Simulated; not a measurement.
**Na2S: restoring forces**

Aim: deform Na2S (atom 1 (Na) moved by (0.000, 0.000, 0.080) Å) and compute stress, forces and field gradients with LAPW, PAW and all-electron datasets made for the crystal.

Program: an electronic-structure code. Level of theory: DFT PBE, scalar-relativistic. These are calculated values, not measurements.

### 1 The system as given

It takes space group Fm-3m (No. 225, cubic). The conventional cell has a = 6.526 Å, b = 6.526 Å, c = 6.526 Å, α = 90.00°, β = 90.00°, γ = 90.00°. Na (site symmetry -43m) has 4 S at 2.83 Å as nearest neighbours. Around S (site symmetry m-3m) lie 8 Na at 2.83 Å.

As a file:

```
CELL_PARAMETERS angstrom
0.00000 3.26300 3.26300
3.26300 0.00000 3.26300
3.26300 3.26300 0.00000
ATOMIC_POSITIONS crystal
Na 0.25000 0.25000 0.25000
Na 0.75000 0.75000 0.75000
S 0.00000 0.00000 0.00000
```

Atoms are numbered in the order of the input: Na1, Na2, S3.

### 2 The deformed structure

Space group Fm-3m before, Imm2 after.

### 3 All-electron LAPW

Input file input.yaml:

```yaml
crystal:
  lattice:
    - [0.0, 3.263, 3.263]
    - [3.263, 0.0, 3.263]
    - [3.263, 3.263, 0.0]
  atoms:
    - { symbol: Na, position: [0.2622586577, 0.2622586577, 0.2377413423] }
    - { symbol: Na, position: [0.75, 0.75, 0.75] }
    - { symbol: S, position: [0.0, 0.0, 0.0] }
kpoints:
  mp_grid: { grid: [8, 8, 8] }
scf:
  occupations: { method: fermi_dirac, width: 0.02 }
hamiltonian:
  xc: pbe
  pseudopotentials: { kind: all_electron, lapw: { basis_error: 0.001 } }
output:
  forces: true
  stress: true
  eigenvalues: true
```

Started as:

```console
> dft run input.yaml --threads 1 --pin off --max-ram 4096MiB --backend cpu --events-out ev --progress --plain --runs-dir out
```

Log:

```text
LAPW: plane waves up to 6.555 Å⁻¹, error target 1.0e-3 eV per atom; small_component_spin mean_spin; Na in spheres of 1.408 Å, 9 of its electrons in bands, Dirac shells []; S in spheres of 1.373 Å, 14 of its electrons in bands, Dirac shells []
Engine: dft
Pseudopotentials: kind: all_electron
Pseudopotential: Na, LAPW, valence charge 9, Koelling and Harmon's equation, gaussian nucleus
Pseudopotential: S, LAPW, valence charge 14, Koelling and Harmon's equation, gaussian nucleus
Functional definition: PBE
  parameter kappa = 0.804
  parameter beta = 0.06672455060314922
  exchange = pbe_x(kappa = kappa, mu = beta*pi^2/3)
  correlation = pbe_c(beta = beta)
Crystal: 3 atoms, lattice volume = 69.483 Å³
Basis set: ecut = 163.7095742092618 eV, 331 PW (Γ), exchange–correlation at level 2
Bands: 20, of which v1, the nominal top of the filled ones, is band 16 counted from 1 (15 counted from 0)
Symmetry: 4 space group operations
Space group: Imm2 (ITA 44), of the structure as read, at distance tolerance 4.1e-5 Å
k-points: 95 of 512 (time reversal used)
Non-local potential: Na, projectors of the file, none
Non-local potential: S, projectors of the file, none
Initial density: superposition of atomic densities (chi_scale 0.1, normalization cell, long waves kept (reshape's long-wave potential 0.00 eV rms))
Initial wavefunctions: plane waves of lowest kinetic energy (no species holds an atomic orbital)
Functional: x = pbe(κ = 0.804, μ = 0.2195149727645171), c = pbe(β = 0.06672455060314922)
iter 1 solved again at ethr=6.83e-3 eV; its pass at ethr=1.00e-1 eV (dr2=2.18e0 eV) is discarded
SCF iter   1: F=—  HF=-19706.898800 eV  |F-HF|=—  |Δ(HF+E_count)|=         —  Δρ=3.41e-2  dr2=2.19e0  ethr=6.83e-3  ⟨swp⟩=2.0  Hψ=12283  notcnv=0
preconditioner: auto → none  [insulator: Δε(μ)=3.603 eV  Ē_g=10.603 eV  σ=0.020 eV  W_gap=1.00  n_scr=14 (ndim 8)  ℏωp=12.6 eV  f_vac=0.002  D(μ)=0.00/eV (n_scr^D=0)  ε∞_Penn≈2.4]
iter 2 solved again at ethr=7.76e-5 eV; its pass at ethr=6.83e-3 eV (dr2=2.48e-2 eV) is discarded
SCF iter   2: F=—  HF=-19706.101850 eV  |F-HF|=—  |Δ(HF+E_count)|=   7.97e-1  Δρ=7.02e-3  dr2=2.49e-2  ethr=7.76e-5  ⟨swp⟩=2.4  Hψ=10023  notcnv=0  defer=4
SCF iter   3: F=—  HF=-19706.052188 eV  |F-HF|=—  |Δ(HF+E_count)|=         —  Δρ=4.30e-3  dr2=3.05e-2  ethr=7.76e-5  ⟨swp⟩=3.1  Hψ=6349  notcnv=0  defer=1
the basis was enlarged: its passes take 313.2 KiB over the memory plan, 1 of 1 planned eigensolver slots
SCF iter   4: F=—  HF=-19706.058372 eV  |F-HF|=—  |Δ(HF+E_count)|=   6.18e-3  Δρ=6.25e-4  dr2=4.98e-4  ethr=7.76e-5  ⟨swp⟩=3.0  Hψ=6094  notcnv=0
SCF iter   5: F=—  HF=-19706.058892 eV  |F-HF|=—  |Δ(HF+E_count)|=   5.20e-4  Δρ=1.14e-4  dr2=1.35e-5  ethr=1.56e-6  ⟨swp⟩=3.0  Hψ=5934  notcnv=0
SCF iter   6: F=—  HF=-19706.058923 eV  |F-HF|=—  |Δ(HF+E_count)|=   3.01e-5  Δρ=3.22e-5  dr2=1.38e-6  ethr=4.22e-8  ⟨swp⟩=3.0  Hψ=5621  notcnv=0
SCF iter   7: F=-19706.058927 eV  HF=-19706.058927 eV  |F-HF|=1.42e-8  |Δ(HF+E_count)|=   4.50e-6  Δρ=2.62e-6  dr2=8.36e-9  ethr=4.31e-9  ⟨swp⟩=3.0  Hψ=5702  notcnv=0
SCF 1 converged in 7 iterations: F = -19706.058927 eV  dr2 = 8.36e-9
SCF converged after 7 iterations
Free energy (F): -19706.058927 eV
Harris-Foulkes:  -19706.058927 eV  (|F-HF|=1.42e-8)
Internal energy: -19706.058927 eV  (E = F + TS)
E sigma→0 (E₀):  -19706.058927 eV
Fermi energy:    3.450174 eV
--- Per-component energies (eV) ---
  E_band       = -1713.897834
  E_kinetic    = 19759.685259
  E_xc         = -1482.342797
  E_electrostatic = -37983.401390  (all electrons and nuclei)
  E_smearing   = -0.000000  (= −TS)
  E_closure    = 0.000000  (closes the sum)
  E_atoms      = -19696.123177  (free atoms, spherical and without spin; not in F)
  Σ components = -19706.058927   (vs F -19706.058927, Δ=0.00e0)
  Basis errors (estimates in eV, not in F): energy 4.0e-4 per atom: plane waves 3.5e-4 (2.0e-4 summed), levels above the bands 1.0e-151, relativity 2.7e-8, radial functions 4.8e-5, core shells 2.8e-12; eigenvalues (radial functions only) 7.0e-6; not estimated: angular momenta, meshes, grids; target (lapw.basis_error) 1.0e-3; muffin-tin radii Na 1.408 Å, S 1.373 Å
--- Forces (eV/Å), atoms counted from 1 ---
  atom   1  Na    -0.00000000    -0.00000000    -0.17843844
  atom   2  Na     0.00000000     0.00000000     0.06191300
  atom   3  S     -0.00000000     0.00000000     0.11655504
  max |Σ_I F_I| component: 2.96e-5 eV/Å
--- Stress (GPa, compression-positive) ---
        0.619749      -0.266756       0.000000
       -0.266756       0.619749       0.000000
        0.000000       0.000000       0.626455
  P = ⅓ Tr σ = 0.6220 GPa (6.220 kbar)
--- Band table (eV; the first three rows and the last of 95) ---
  k-point 0: bands = ["-200.7037", "-145.4762", "-145.4761", "-145.4761", "-48.1299", "-48.1176", "-20.0787", "-20.0781", "-20.0737", "-20.0241", "-20.0214", "-20.0195", "-7.9842", "2.1345", "2.1640", "2.1909", "4.6730", "9.9075", "9.9176", "9.9208"]
  k-point 1: bands = ["-200.7037", "-145.4762", "-145.4761", "-145.4761", "-48.1294", "-48.1181", "-20.0773", "-20.0764", "-20.0718", "-20.0269", "-20.0238", "-20.0217", "-7.9498", "1.8064", "2.1145", "2.1525", "5.1538", "9.6878", "9.9973", "10.0145"]
  k-point 2: bands = ["-200.7037", "-145.4762", "-145.4761", "-145.4761", "-48.1281", "-48.1193", "-20.0734", "-20.0712", "-20.0664", "-20.0349", "-20.0299", "-20.0278", "-7.8646", "1.1723", "2.0677", "2.1034", "6.0356", "9.2328", "9.8047", "9.8350"]
  k-point 94: bands = ["-200.7037", "-145.4762", "-145.4761", "-145.4761", "-48.1256", "-48.1217", "-20.1046", "-20.0900", "-20.0856", "-20.0168", "-20.0116", "-20.0076", "-7.6601", "0.6875", "1.6803", "1.7253", "6.0144", "8.1861", "10.6730", "11.9775"]
```

Wall time 20 s (1 thread of Intel Xeon at 2.70GHz, shared host); peak memory 0.37 GiB.

Result: pressure 0.62 GPa; gap on the k mesh 2.48 eV; largest force 0.178 eV/Å.

### 4 Frozen-core PAW

input.yaml, as its differences from that of step 3:

```diff
@@ -15,3 +15,3 @@
   xc: pbe
-  pseudopotentials: { kind: all_electron, lapw: { basis_error: 0.001 } }
+  pseudopotentials: { kind: paw }
 output:
@@ -20 +20,6 @@
   eigenvalues: true
+  efg: { contact_densities: true }
+  write_density: true
+  write_potential: true
+  elf: true
+  volumetric_format: npy
```

Started as:

```console
> dft run input.yaml --threads 1 --pin off --max-ram 4096MiB --backend cpu --events-out ev --progress --plain --runs-dir out
```

Log:

```text
[... 1 set-up line as earlier in the session ...]
Pseudopotentials: kind: paw
Pseudopotential: Na, paw, valence charge 9, recommended cutoff 420 eV (normal)
Pseudopotential: S, paw, valence charge 6, recommended cutoff 420 eV (normal)
[... 5 set-up lines as earlier in the session ...]
Crystal: 3 atoms, lattice volume = 69.483 Å³
Basis set: ecut = 420 eV, 1363 PW (Γ), exchange–correlation on 64×64×64 points (8 copies of the dense FFT grid, shifted against one another)
Bands: 16, of which v1, the nominal top of the filled ones, is band 12 counted from 1 (11 counted from 0)
[... 2 set-up lines as earlier in the session ...]
k-points: 95 of 512 (time reversal used)
Non-local potential: Na, projectors of the file, l = 0: 3, l = 1: 2, l = 2: 1
Non-local potential: S, projectors of the file, l = 0: 2, l = 1: 2, l = 2: 2
PAW form: soft (Blöchl's): semilocal exchange-correlation on the pseudo side does not see the compensation charge
PAW one-centre angular grid: Na, 110 points (default); XC on 64 Gauss nodes
PAW one-centre angular grid: S, 110 points (default); XC on 64 Gauss nodes
Initial density: superposition of atomic densities (neutral atoms: chi_scale 0, normalization atom), corrected by the library's trained network
Initial wavefunctions: pseudopotential atomic-orbital guess
[... 1 set-up line as earlier in the session ...]
SCF iter   1: F=—  HF=-3878.134415 eV  |F-HF|=—  |Δ(HF+E_count)|=         —  Δρ=3.21e-4  dr2=9.35e-5  ethr=1.77e-3  ⟨swp⟩=6.0  Hψ=7421  notcnv=0
preconditioner: auto → none  [insulator: Δε(μ)=2.466 eV  Ē_g=9.584 eV  σ=0.020 eV  W_gap=1.00  n_scr=14 (ndim 8)  ℏωp=12.6 eV  f_vac=0.119  D(μ)=0.00/eV (n_scr^D=0)  ε∞_Penn≈2.7]
SCF iter   2: F=—  HF=-3878.133673 eV  |F-HF|=—  |Δ(HF+E_count)|=   7.42e-4  Δρ=6.55e-4  dr2=6.92e-4  ethr=3.90e-7  ⟨swp⟩=3.0  Hψ=3791  notcnv=0
SCF iter   3: F=—  HF=-3878.133493 eV  |F-HF|=—  |Δ(HF+E_count)|=   1.80e-4  Δρ=1.92e-4  dr2=2.38e-5  ethr=3.90e-7  ⟨swp⟩=2.9  Hψ=2043  notcnv=0
SCF iter   4: F=—  HF=-3878.133491 eV  |F-HF|=—  |Δ(HF+E_count)|=   1.55e-6  Δρ=6.58e-5  dr2=2.93e-6  ethr=9.93e-8  ⟨swp⟩=2.0  Hψ=1895  notcnv=0
SCF iter   5: F=—  HF=-3878.133497 eV  |F-HF|=—  |Δ(HF+E_count)|=   5.82e-6  Δρ=7.82e-5  dr2=8.68e-6  ethr=1.22e-8  ⟨swp⟩=2.0  Hψ=1900  notcnv=0  recentre
SCF iter   6: F=—  HF=-3878.133494 eV  |F-HF|=—  |Δ(HF+E_count)|=   2.68e-6  Δρ=2.03e-5  dr2=4.16e-7  ethr=1.22e-8  ⟨swp⟩=2.0  Hψ=1900  notcnv=0
SCF iter   7: F=-3878.133494 eV  HF=-3878.133494 eV  |F-HF|=5.64e-8  |Δ(HF+E_count)|=   5.69e-8  Δρ=7.38e-6  dr2=7.18e-8  ethr=4.17e-10  ⟨swp⟩=6.0  Hψ=8311  notcnv=0
SCF 1 converged in 7 iterations: F = -3878.133494 eV  dr2 = 7.18e-8
SCF converged after 7 iterations
Free energy (F): -3878.133494 eV
Harris-Foulkes:  -3878.133494 eV  (|F-HF|=5.64e-8)
Internal energy: -3878.133494 eV  (E = F + TS)
E sigma→0 (E₀):  -3878.133494 eV
Fermi energy:    3.362792 eV
--- Per-component energies (eV) ---
  E_band       = -441.626993
  E_kinetic    = 349.739286
  E_local      = -2816.797245  (includes V_loc(G=0)·N_el)
  E_nonlocal   = 258.736482
  E_hartree    = 1020.274653
  E_xc         = -176.531020
  E_vxc        = -189.508550  (∫ρ·V_xc dr)
  E_paw        = -1126.527817  (= ΣΔE_a)
  E_vpaw       = -84.343680  (= ΣTr[D̂ρ^β])
  E_aug_tail   = -0.000048  (compensation charges beyond the density's cutoff)
  E_ewald      = -1387.027785
  E_smearing   = -0.000000  (= −TS)
  E_closure    = -0.000000  (closes the sum)
  Σ components = -3878.133494   (vs F -3878.133494, Δ=0.00e0)
--- Forces (eV/Å), atoms counted from 1 ---
  atom   1  Na    -0.00000000     0.00000000    -0.17825477
  atom   2  Na     0.00000000    -0.00000000     0.06188403
  atom   3  S     -0.00000000    -0.00000000     0.11637620
  max |Σ_I F_I| component: 5.46e-6 eV/Å
--- Stress (GPa, compression-positive) ---
        0.602329      -0.265569       0.000000
       -0.265569       0.602329       0.000000
        0.000000       0.000000       0.609176
  P = ⅓ Tr σ = 0.6046 GPa (6.046 kbar)
--- PAW observables at the nuclei: V_zz in 10²¹ V/m², potentials from the cell's mean, atoms counted from 1 ---
  atom   1  Na V_zz =    -0.289959   η = 0.8885   by run symmetry: allowed
            electrostatic potential = -974.832829 V   contact ρ = 5905.202068 e/Å³
  atom   2  Na V_zz =    -0.002896   η = 0.9892   by run symmetry: allowed
            electrostatic potential = -974.830771 V   contact ρ = 5905.194380 e/Å³
  atom   3  S  V_zz =    -0.038103   η = 0.5769   by run symmetry: allowed
            electrostatic potential = -1629.648507 V   contact ρ = 19764.466312 e/Å³
--- Band table (eV; the first three rows and the last of 95) ---
  k-point 0: bands = ["-48.2114", "-48.1991", "-20.1593", "-20.1586", "-20.1541", "-20.1046", "-20.1019", "-20.0998", "-8.0720", "2.0470", "2.0766", "2.1035", "4.5857", "9.8151", "9.8252", "9.8284"]
  k-point 1: bands = ["-48.2109", "-48.1995", "-20.1578", "-20.1569", "-20.1522", "-20.1074", "-20.1042", "-20.1020", "-8.0375", "1.7190", "2.0270", "2.0651", "5.0663", "9.5963", "9.9051", "9.9223"]
  k-point 2: bands = ["-48.2095", "-48.2008", "-20.1539", "-20.1517", "-20.1468", "-20.1154", "-20.1103", "-20.1081", "-7.9524", "1.0847", "1.9801", "2.0158", "5.9478", "9.1429", "9.7137", "9.7443"]
  k-point 94: bands = ["-48.2070", "-48.2032", "-20.1851", "-20.1706", "-20.1660", "-20.0972", "-20.0919", "-20.0880", "-7.7478", "0.5999", "1.5922", "1.6372", "5.9259", "8.0981", "10.5846", "11.8866"]
```

Wall time 10 s (1 thread of Intel Xeon at 2.70GHz, shared host); peak memory 0.45 GiB.

Result: pressure 0.60 GPa; gap on the k mesh 2.48 eV; largest force 0.178 eV/Å; Vzz Na1 -0.29 (η = 0.89), Na2 0 (by symmetry or below 0.004), S3 -0.04 (η = 0.58) (10²¹ V/m²).

The fields are shown in the conventional cell of this run's space group, carried over from its grid by interpolation.

Density in a lattice plane of the grid's cell (edges 4.61 and 6.53 Å, at 0.000 of the third edge), which holds Na and S.

Ten even steps from ' ' (-0.04 e/Å³) to '@' (19.88 e/Å³):
```
                                
                                
                                
              ::==::            
            ..**@@**..          
              ==##==            
                ..              
                                
                                
                                
                                
                                
                                
              --**--            
            ..**@@**..          
              --**--            
                                
                                
                                
                                
```
Columns run along the first of these edges and rows up along the second, over one cell in 16 and 20 even steps from the bottom left corner. Atoms in the plane (fractional): Na at (0.50, 0.74), Na at (0.50, 0.25), S at (0.00, 0.00).

ELF in the same plane.

Values, 12 rows by 8 columns:
```
0.68 0.86 0.78 0.08 0.02 0.08 0.77 0.86
0.84 0.80 0.24 0.21 0.57 0.21 0.23 0.80
0.61 0.47 0.01 0.62 0.21 0.62 0.02 0.47
0.16 0.08 0.01 0.49 0.56 0.49 0.01 0.08
0.02 0.02 0.01 0.02 0.06 0.02 0.01 0.02
0.01 0.01 0.03 0.03 0.03 0.03 0.03 0.01
0.02 0.02 0.02 0.01 0.03 0.01 0.02 0.02
0.15 0.08 0.01 0.40 0.59 0.40 0.01 0.08
0.60 0.47 0.01 0.62 0.19 0.62 0.01 0.47
0.84 0.80 0.20 0.30 0.59 0.30 0.20 0.80
0.68 0.86 0.76 0.05 0.03 0.05 0.77 0.86
0.02 0.75 0.83 0.40 0.04 0.40 0.83 0.75
```
Columns run along the first of these edges and rows up along the second, over one cell in 8 and 12 even steps from the bottom left corner. Atoms in the plane (fractional): Na at (0.50, 0.74), Na at (0.50, 0.25), S at (0.00, 0.00).

Both are smooth fields of the valence electrons: close to the nuclei they are not physical.

Outside the cores ELF peaks at 0.87 in the shell around S, 0.9 Å from S.

[end of part 1 of 2]
